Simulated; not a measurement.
**Energy landscape near a InBi structure**

Level of theory: DFT PBE, scalar-relativistic, plane waves, PAW.

Settings: cutoff 420 eV, Γ-centred mesh 8×8×10 on the computed 4-atom cell, Gaussian smearing of 0.10 eV; no spin polarisation.

Reference cell:

```yaml
crystal:
  lattice:
    - [4.97200, 0.00000, 0.00000]
    - [0.00000, 4.97200, 0.00000]
    - [0.00000, 0.00000, 4.83000]
  atoms:
    - { symbol: In, position: [0.00000, 0.00000, 0.00000] }
    - { symbol: In, position: [0.50000, 0.50000, 0.00000] }
    - { symbol: Bi, position: [0.00000, 0.50000, 0.38550] }
    - { symbol: Bi, position: [0.50000, 0.00000, 0.61450] }
```

Each variant moves atoms of this cell by the vectors given, if any (Å), and then applies a symmetric strain (tensor components, Cartesian axes). The reference cell isn't relaxed at this level. Energies are per atom at zero smearing, counted from the lowest variant. Pressure is positive in compression.

1. strain (xx yy zz yz xz xy, %) -4.48 -4.48 4.52 0.00 0.00 0.00; moves: Bi3 (0.000, 0.000, -0.212); Bi4 (0.000, 0.000, 0.212)
2. strain (xx yy zz yz xz xy, %) -0.90 -0.90 8.10 0.00 0.00 0.00; moves: Bi3 (0.000, 0.000, 0.212); Bi4 (0.000, 0.000, -0.212)
3. strain (xx yy zz yz xz xy, %) -3.63 -3.63 -2.13 0.00 0.00 0.00; moves: Bi3 (0.000, 0.000, -0.085); Bi4 (0.000, 0.000, 0.085)
4. strain (xx yy zz yz xz xy, %) -3.70 -3.70 5.30 0.00 0.00 0.00; moves: Bi3 (0.000, 0.000, -0.085); Bi4 (0.000, 0.000, 0.085)
5. strain (xx yy zz yz xz xy, %) 1.87 1.87 3.37 0.00 0.00 0.00; moves: Bi3 (0.000, 0.000, -0.212); Bi4 (0.000, 0.000, 0.212)

```tsv
result	ΔE (meV/atom)	P (GPa)	largest force (eV/Å)
A	113.9	8.57	1.48
B	19.4	4.61	0.56
C	111.0	9.55	1.07
D	0.0	-1.22	0.22
E	24.7	1.20	0.75
```

Which variant gave which result?

A is 1, B is 4, C is 3, D is 2, E is 5.

Spin–orbit coupling is left out, which can shift energies with elements as heavy as these.

Time and hardware: 5 timed runs behind this (PBE single point; inputs of 4 atoms) took 20 to 32 s of wall time each (median 26 s), on one thread (processor not recorded). Launch command: `dft run input.yaml --threads 1 --pin off --max-ram 1331MiB --backend cpu --events-out ev --progress --plain --runs-dir out`. The program was a development build.
